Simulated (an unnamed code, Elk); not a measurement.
**MnS: near-edge spectrum at the Mn L2,3 edge**

```
CELL_PARAMETERS angstrom
0.00000 2.61225 2.61225
2.61225 0.00000 2.61225
2.61225 2.61225 0.00000
ATOMIC_POSITIONS crystal
Mn 0.00000 0.00000 0.00000
S 0.50000 0.50000 0.50000
```

Atoms are numbered in the order listed.

Conventional cell: a = 5.224 Å, b = 5.224 Å, c = 5.224 Å, α = 90.00°, β = 90.00°, γ = 90.00°. Around Mn (atom 1) lie 6 S at 2.61 Å. S (atom 2) has 6 Mn at 2.61 Å as nearest neighbours.

The geometry is COD entry 9005930, unchecked; take it as a test cell.

Runs of this kind can end on a higher state of the open shell or of the magnetic order, so this needn't be the ground state of the method.

Method: DFT, PBE, all-electron APW+lo, Dirac cores, scalar-relativistic bands with second-variational spin-orbit coupling in Elk 11.2.3 with local patches.

The runs use a Γ-centred 11×11×11 k mesh, Fermi–Dirac smearing of 0.272 eV, R·Kmax = 8 on the mean sphere radius, lmax = 10, spin-polarised from start moments Mn1 up, magnetisation along z, ending with a spin moment of 4.51 μB in the cell; Elk's stock basis has no local orbital for empty d or f shells, so empty levels can lie too high; the unnamed code's LAPW agrees with Elk's plain run of this crystal in finding no gap and within 0.2 μB a magnetic atom in the moment (where the two part, Elk's levels and gaps are left out); second-variational spin–orbit splittings of p shells run somewhat low.

The Mn 2p shell is put among the bands by a local orbital, and Im ε is summed over dipole transitions between independent particles: no core hole and no many-body shifts, Lorentzian width 0.27 eV, then smoothed by a Gaussian of σ = 0.45 eV. The mean is that of the xx, yy and zz components. Energies count from the threshold (the core level to the lowest empty state), 619 eV on the Kohn–Sham scale; measured edges lie higher. Transitions from the deeper spin–orbit partner start 10.8 eV higher, and overlap the range shown. Heights depend on the basis, and the smearing of the occupations adds weight just under the threshold. Peak positions grow less certain, by 1 to 2 eV, past some 12 eV over an onset, and fine ripples come from the finite k mesh.

Where do the distinct peaks (prominence of 5 units or more within the range shown) of the orientation-averaged spectrum lie (height, with the largest as 100)?

1.7 eV (100), 12.4 eV (45).

Tabulate the spectrum, scaled to 100 at the maximum of the mean.


| E − threshold (eV) | mean | E ∥ x | E ∥ y | E ∥ z |
| --- | --- | --- | --- | --- |
| -1.4 | 3 | 3 | 3 | 3 |
| -0.5 | 9 | 9 | 9 | 9 |
| 0.5 | 40 | 40 | 40 | 41 |
| 1.4 | 97 | 98 | 98 | 94 |
| 2.4 | 74 | 75 | 75 | 74 |
| 3.3 | 27 | 26 | 26 | 30 |
| 4.2 | 10 | 10 | 10 | 10 |
| 5.2 | 8 | 8 | 8 | 8 |
| 6.1 | 8 | 7 | 7 | 8 |
| 7.1 | 11 | 11 | 11 | 11 |
| 8.0 | 13 | 13 | 13 | 13 |
| 8.9 | 10 | 10 | 10 | 11 |
| 9.9 | 9 | 9 | 9 | 10 |
| 10.8 | 16 | 15 | 15 | 17 |
| 11.8 | 38 | 38 | 38 | 37 |
| 12.7 | 41 | 43 | 43 | 38 |
| 13.7 | 22 | 21 | 21 | 22 |
| 14.6 | 12 | 11 | 11 | 13 |
| 15.5 | 10 | 10 | 10 | 10 |
| 16.5 | 10 | 10 | 10 | 10 |
| 17.4 | 13 | 12 | 12 | 13 |

Wall-clock times with 2 atoms in the input: unnamed code, 32 s. They ran on one thread of Arm Neoverse N1 (where recorded). The times give a sense of scale. Some hosts were shared, and the unnamed code was a development build.
